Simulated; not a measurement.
# Zn: what the functional changes, part 2 of 2

Aim: hold the geometry of Zn and change the functional (LDA, PBEsol, r²SCAN), with LAPW and PAW, to see how pressure and electronic structure move. Some runs scale the volume too.

Several functionals; a database cell (COD). The steps go on from the part before.

## Step 10: r²SCAN, LAPW

Contents of input.yaml:

```yaml
crystal:
  lattice:
    - [2.6647980532, 0.0, 0.0]
    - [-1.3323990266, 2.30778281, 0.0]
    - [0.0, 0.0, 4.9467]
  atoms:
    - { symbol: Zn, position: [0.3333333333, 0.6666666667, 0.25] }
    - { symbol: Zn, position: [0.6666666667, 0.3333333333, 0.75] }
kpoints:
  mp_grid: { grid: [16, 16, 8] }
  band_path:
    path:
      - [0.0, 0.0, 0.0]
      - [0.5, 0.0, 0.0]
      - [0.3333333333, 0.3333333333, 0.0]
      - [0.0, 0.0, 0.0]
      - [0.0, 0.0, 0.5]
      - [0.5, 0.0, 0.5]
      - [0.3333333333, 0.3333333333, 0.5]
      - [0.0, 0.0, 0.5]
      - [0.5, 0.0, 0.5]
    npoints: 5
scf:
  occupations: { method: fermi_dirac, width: 0.03 }
hamiltonian:
  xc: r2scan
  pseudopotentials: { kind: all_electron, lapw: { basis_error: 0.00025 } }
output:
  forces: true
  stress: true
  eigenvalues: true
```

Run with:

```console
$ dft run input.yaml --threads 1 --pin off --max-ram 2048MiB --backend cpu --events-out ev --progress --plain --runs-dir out
```

Standard output, cut to the lines that bear on the results:

```text
LAPW: plane waves up to 8.986 Å⁻¹, error target 2.5e-4 eV per atom; small_component_spin mean_spin; Zn in spheres of 1.332 Å, 20 of its electrons in bands, Dirac shells []
[...]
Pseudopotentials: kind: all_electron
Pseudopotential: Zn, LAPW, valence charge 20, Koelling and Harmon's equation, gaussian nucleus
Functional definition: r2SCAN
[...]
Crystal: 2 atoms, lattice volume = 30.421 Å³
Basis set: ecut = 307.65414532231466 eV, 375 PW (Γ), exchange–correlation at level 3
Bands: 24, of which v1, the nominal top of the filled ones, is band 20 counted from 1 (19 counted from 0)
Symmetry: 24 space group operations
Space group: P63/mmc (ITA 194), of the structure as read, at distance tolerance 3.1e-5 Å
k-points: 150 of 2048
[...]
SCF iter   1: F=—  HF=-97762.449946 eV  |F-HF|=—  |Δ(HF+E_count)|=         —  Δρ=1.71e-2  dr2=5.36e-2  dr2_τ=1.55e-1  ethr=1.33e-4  ⟨swp⟩=3.0  Hψ=24207  notcnv=0
[...]
the basis was enlarged: its passes take 4.1 MiB over the memory plan, 1 of 1 planned eigensolver slots
[...]
SCF iter   7: F=-97762.483902 eV  HF=-97762.483902 eV  |F-HF|=5.21e-9  |Δ(HF+E_count)|=   5.37e-7  Δρ=2.45e-6  dr2=1.93e-9  dr2_τ=3.06e-10  ethr=2.22e-10  ⟨swp⟩=3.1  Hψ=12020  notcnv=0
[...]
NSCF: frozen V_eff on 41 k-points
SCF converged after 7 iterations
Free energy (F): -97762.483902 eV
[...]
E sigma→0 (E₀):  -97762.483719 eV
Entropy (-TS):   -0.000367 eV (-0.184 meV/atom)
Fermi energy:    13.772850 eV
[...]
--- Forces (eV/Å), atoms counted from 1 ---
  atom   1  Zn     0.00000000     0.00000000     0.00000000
  atom   2  Zn     0.00000000    -0.00000000     0.00000000
[...]
--- Stress (GPa, compression-positive) ---
       -4.893946       0.000000       0.000000
        0.000000      -4.893946       0.000000
        0.000000       0.000000      -3.793734
  P = ⅓ Tr σ = -4.5272 GPa (-45.272 kbar)
--- Band table (eV; the first three rows and the last of 150) ---
[... band rows left out ...]
[...]
```

Wall time 35 s (1 thread of AMD EPYC 7R13 (Zen 3), shared host).

This run gives: pressure -4.53 GPa; no gap.

## Step 11: r²SCAN, PAW

input.yaml: that of step 10 with these lines changed.

```diff
@@ -26,3 +26,3 @@
   xc: r2scan
-  pseudopotentials: { kind: all_electron, lapw: { basis_error: 0.00025 } }
+  pseudopotentials: { kind: paw }
 output:
@@ -31 +31,2 @@
   eigenvalues: true
+  efg: { contact_densities: true }
```

Run with:

```console
$ dft run input.yaml --threads 1 --pin off --max-ram 2048MiB --backend cpu --events-out ev --progress --plain --runs-dir out
```

Standard output, cut to the lines that bear on the results:

```text
[...]
Pseudopotentials: kind: paw
Pseudopotential: Zn, paw, valence charge 12, recommended cutoff 500 eV (meta_gga)
Functional definition: r2SCAN
[...]
Crystal: 2 atoms, lattice volume = 30.421 Å³
Basis set: ecut = 500 eV, 775 PW (Γ), exchange–correlation on 80×80×160 points (64 copies of the dense FFT grid, shifted against one another)
Bands: 16, of which v1, the nominal top of the filled ones, is band 12 counted from 1 (11 counted from 0)
Symmetry: 24 space group operations
Space group: P63/mmc (ITA 194), of the structure as read, at distance tolerance 3.1e-5 Å
k-points: 150 of 2048
[...]
SCF iter   1: F=—  HF=-6651.348409 eV  |F-HF|=—  |Δ(HF+E_count)|=         —  Δρ=2.28e-2  dr2=7.72e-2  dr2_τ=2.05e-3  ethr=1.77e-3  ⟨swp⟩=5.4  Hψ=12770  notcnv=0
[...]
--- Forces (eV/Å), atoms counted from 1 ---
  atom   1  Zn     0.00000000     0.00000000     0.00000000
  atom   2  Zn     0.00000000    -0.00000000     0.00000000
[...]
--- Stress (GPa, compression-positive) ---
       -4.904464       0.000000       0.000000
        0.000000      -4.904464       0.000000
        0.000000       0.000000      -3.829845
  P = ⅓ Tr σ = -4.5463 GPa (-45.463 kbar)
--- PAW observables at the nuclei: V_zz in 10²¹ V/m², potentials from the cell's mean, atoms counted from 1 ---
  atom   1  Zn V_zz =    +4.176129   η = 0.0000   by run symmetry: allowed
            electrostatic potential = -3946.996207 V   contact ρ = 166462.583089 e/Å³
  atom   2  Zn V_zz =    +4.176129   η = 0.0000   by run symmetry: allowed
            electrostatic potential = -3946.996207 V   contact ρ = 166462.583089 e/Å³
--- Band table (eV; the first three rows and the last of 150) ---
  k-point 0: bands = ["0.0383", "1.9638", "2.7097", "2.9504", "2.9504", "3.0017", "3.0017", "3.3282", "3.3282", "3.5379", "3.5379", "7.1088", "7.7872", "25.1818", "28.7278", "29.2545"]
[...]
```

Run time: 13 s. Hardware: 1 thread of AMD EPYC 7R13 (Zen 3), shared host.

This run gives: pressure -4.55 GPa; no gap; Vzz Zn1 4.18 (η = 0.00) (10²¹ V/m²).

## Step 12: Comparison

```
                        run  pressure (GPa)  Vzz Zn1 (10²¹ V/m²)  SCF cycles, all passes
                  LDA, LAPW           -8.99                    –                       7
                   LDA, PAW           -8.99                 3.78                       6
   LDA, LAPW, volume × 0.96           -6.45                    –                       7
    LDA, PAW, volume × 0.96           -6.45                 4.01                       6
               PBEsol, LAPW           -5.49                    –                       7
                PBEsol, PAW           -5.50                 3.74                       6
PBEsol, LAPW, volume × 1.04           -7.67                    –                       7
 PBEsol, PAW, volume × 1.04           -7.68                 3.51                       6
               r²SCAN, LAPW           -4.53                    –                       7
                r²SCAN, PAW           -4.55                 4.18                       6
```

## Step 13: Results

This closing draws on all 2 parts.

```
                             quantity      value
                 pressure, LDA (LAPW)  -8.99 GPa
              pressure, PBEsol (LAPW)  -5.49 GPa
              pressure, r²SCAN (LAPW)  -4.53 GPa
   pressure, LDA, LAPW, volume × 0.96  -6.45 GPa
pressure, PBEsol, LAPW, volume × 1.04  -7.67 GPa
```

**Reading.** LAPW pressures run LDA (-9.0 GPa) < PBEsol (-5.5 GPa) < r²SCAN (-4.5 GPa); a lower pressure means a smaller equilibrium volume. Over the pairs set side by side here (LDA, LDA, PBEsol, PBEsol, r²SCAN), PAW stays within 0.02 GPa of LAPW.
